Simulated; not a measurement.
**LaMg3 under changes of volume**

One of the cells (26.293 Å³/atom); the others are scaled copies at fixed shape and fractional positions:

```
La Mg
1.0
     0.00000    3.74650    3.74650
     3.74650    0.00000    3.74650
     3.74650    3.74650    0.00000
La Mg
1 3
Direct
  0.00000 0.00000 0.00000
  0.75000 0.75000 0.75000
  0.25000 0.25000 0.25000
  0.50000 0.50000 0.50000
```

| Quantity | Value |
| --- | --- |
| Program | unnamed code |
| Functional | PBE |
| Potentials or basis | built-in PAW |
| Cutoff | 420 eV (not typed: the program's choice for these potentials) |
| k mesh | 6 × 6 × 6 |
| Occupations | fermi-dirac, width 0.05 eV |
| Spin | no spin polarisation |

```csv
volume (Å³/atom),energy over the lowest point (meV/atom),pressure (GPa)
24.716,14.00,2.8
25.242,6.38,1.9
25.768,1.80,1.0
26.293,0.00,0.2
26.819,?,?
27.345,3.72,-1.2
27.871,8.79,-1.8
```

Q: What does the run at 26.819 Å³/atom give?

A: Energy over the lowest point 0.72 meV/atom; pressure -0.6 GPa.

Worked out: A Birch-Murnaghan fit of order 3 (a polynomial in V^(-2/3)) to the other rows has its minimum at 26.40 Å³/atom with B0 = V·E''(V) = 38 GPa and B' = 3.8. It gives 0.72 meV/atom at 26.819 Å³/atom, against the run's 0.72, and -dE/dV = -0.6 GPa, against -0.6.

Energies are extrapolated to zero smearing.

Cost: 7 timed runs behind this (PBE single point; inputs of 4 atoms) needed 1.9 to 3.6 s of wall time each (median 2.5 s), on one thread of Intel Xeon at 2.3 GHz. Launch command: `dft run input.yaml --threads 1 --pin off --max-ram 3584MiB --backend cpu --events-out ev --progress --plain --runs-dir out`. The hosts were shared with other jobs. The program was a development build.
